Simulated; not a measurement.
Moving the functional in YRh

The cell as given:

Space group Pm-3m (No. 221). a = 3.407 Å, b = 3.407 Å, c = 3.407 Å, α = 90.00°, β = 90.00°, γ = 90.00°
```
atom  site  symmetry       x       y       z
  Rh    1a      m-3m  0.0000  0.0000  0.0000
   Y    1b      m-3m  0.5000  0.5000  0.5000
```

Kept alike: task relaxation of cell and atoms; k mesh 8 × 8 × 8; occupations fermi-dirac, width 0.05 eV; no spin polarisation. Program: an electronic-structure code, all-electron LAPW, scalar-relativistic. The mesh is that of the run's cell of 2 atoms. No spin-orbit coupling.

| run | volume (Å³/atom) |
| --- | --- |
| A | 18.843 |
| B | 21.172 |
| C | 19.389 |

The relaxations keep at least the cell's symmetry (Pm-3m). For a metal such a mesh leaves the last digits unconverged. Relaxations stop with a little pressure left, so the last digits of a volume or edge aren't settled.

Task: The runs differ in the functional alone: BLYP; LDA; PBEsol. Which run is which?

Result: Run A is LDA; run B is BLYP; run C is PBEsol. The volume runs from 18.843 (LDA) to 21.172 Å³/atom (BLYP).

Wall-clock times with 2 atoms in the input: PBEsol cell relaxation, 44 s; BLYP cell relaxation, 45 s; LDA cell relaxation, 49 s. They ran on one thread of Arm Neoverse V1. The times give a sense of scale, and aren't a controlled comparison. The hosts were shared, so the times are rough. The program was a development build.
